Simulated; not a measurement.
All numbers below come from an electronic-structure code, DFT r2SCAN, scalar-relativistic, plane waves, PAW.

Structure of Rb₂PdC₂:

```
Rb Pd C
1.0
     5.38456    0.00000    0.00000
    -2.69228    4.66316    0.00000
     0.00000    0.00000    5.26950
Rb Pd C
2 1 2
Cartesian
  0.0000 3.1088 1.4940
  2.6923 1.5544 3.7755
  0.0000 0.0000 0.0000
  0.0000 0.0000 2.0036
  0.0000 0.0000 3.2659
```

Plane waves to 500 eV, a k mesh through Γ of 6×6×6 on the computed 5-atom cell and Gaussian smearing (0.02 eV); no spin polarisation.

Levels along Γ–M–K–Γ–A–L–H–A | L–M | H–K, in eV from a zero inside the gap, sorted by energy at each point. Points in fractions of the primitive reciprocal vectors: Γ (0.000 0.000 0.000), M (0.500 0.000 0.000), K (0.333 0.333 0.000), A (0.000 0.000 0.500), L (0.500 0.000 0.500), H (0.333 0.333 0.500).
```tsv
point	k (1/Å, with 2π)	band 19	band 20	band 21	band 22	band 23	band 24	band 25
Γ	0.000	-2.81	-2.23	-2.07	-2.07	3.03	3.10	4.46
-	0.337	-2.78	-2.10	-2.05	-1.77	2.17	2.73	4.02
M	0.674	-2.76	-2.15	-2.04	-1.40	1.65	2.53	3.70
-	0.868	-2.76	-2.13	-2.05	-1.38	1.72	2.32	3.91
K	1.063	-2.79	-2.09	-2.09	-1.35	1.94	1.94	4.45
-	1.452	-2.78	-2.10	-2.06	-1.67	2.04	2.63	4.07
Γ	1.841	-2.81	-2.23	-2.07	-2.07	3.03	3.10	4.46
-	2.139	-2.08	-2.08	-1.77	-1.77	2.75	2.75	3.01
A	2.437	-2.08	-2.06	-0.87	-0.87	1.69	1.69	3.15
-	2.774	-2.06	-1.91	-0.88	-0.87	1.28	1.88	3.61
L	3.111	-2.05	-1.70	-0.88	-0.86	0.86	2.10	4.01
-	3.305	-2.05	-1.67	-0.89	-0.88	1.01	1.81	4.05
H	3.499	-2.07	-1.63	-0.90	-0.90	1.35	1.35	4.10
-	3.888	-2.06	-1.86	-0.88	-0.87	1.26	1.82	3.73
A	4.277	-2.08	-2.06	-0.87	-0.87	1.69	1.69	3.15
L	4.277	-2.05	-1.70	-0.88	-0.86	0.86	2.10	4.01
-	4.575	-2.04	-1.87	-1.71	-1.48	1.52	2.92	2.98
M	4.874	-2.76	-2.15	-2.04	-1.40	1.65	2.53	3.70
H	4.874	-2.07	-1.63	-0.90	-0.90	1.35	1.35	4.10
-	5.172	-2.10	-1.77	-1.77	-1.43	1.91	1.91	3.69
K	5.470	-2.79	-2.09	-2.09	-1.35	1.94	1.94	4.45
```

Cost: 1 run of about 3.8 core-minutes, on Intel Xeon Processor @ 2.50GHz (Skylake/Cascade Lake) (shared hosts).